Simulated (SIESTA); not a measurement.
The system is CaC2.

```
Ca C
1.0
    -1.93430    1.93430    3.20211
     1.93430   -1.93430    3.20211
     1.93430    1.93430   -3.20211
Ca C
1 2
Direct
  0.00000 0.00000 0.00000
  0.40211 0.40211 0.00000
  0.59789 0.59789 0.00000
```

The cell comes from a database or a generator and needn't be the stable form of this composition.

Base run:

| Item | Value |
| --- | --- |
| Program | SIESTA 5.4.2 |
| Functional | PBEsol |
| Potentials or basis | PseudoDojo 0.4 standard (PBEsol files) |
| Basis | DZP (energy shift 0.003 Ry; two zetas on semicore shells; d shell added on Ca) |
| Grid cutoff | 800 Ry |
| Energy shift | 0.003 Ry |
| k mesh | 10 × 10 × 10 |
| Occupations | fermi-dirac, width 0.05 eV |
| Spin | no spin polarisation |

Its results: band gap on the k mesh 1.24 eV, indirect (least direct gap 2.29 eV); pressure 2.4 GPa; largest force 3.509 eV/Å.

Q: The run is repeated on the same cell with these changes: functional from PBEsol to LDA; potentials or basis from PseudoDojo 0.4 standard (PBEsol files) to PseudoDojo 0.4 standard (LDA files). What comes out?

A: Band gap on the k mesh 1.22 eV, indirect (least direct gap 2.27 eV); pressure -0.8 GPa; largest force 2.955 eV/Å.

Caveats: the basis of atomic orbitals isn't converged, which shifts pressures, moduli and gaps; forces of over 1 eV/Å show positions far from the minimum, so gaps and moduli don't describe the material at rest.

Wall times with 3 atoms in the input: PBEsol single point, 58 s on one thread of AMD EPYC 9R45 (Zen 5); LDA band structure, 3.6 min on one thread of Intel Xeon at 2.5 GHz (Skylake/Cascade Lake). Launch command of the longer: `siesta < CaC2.fdf > CaC2.out 2>&1`. This isn't a like-for-like benchmark. The hosts were shared with other jobs, which can slow a run.
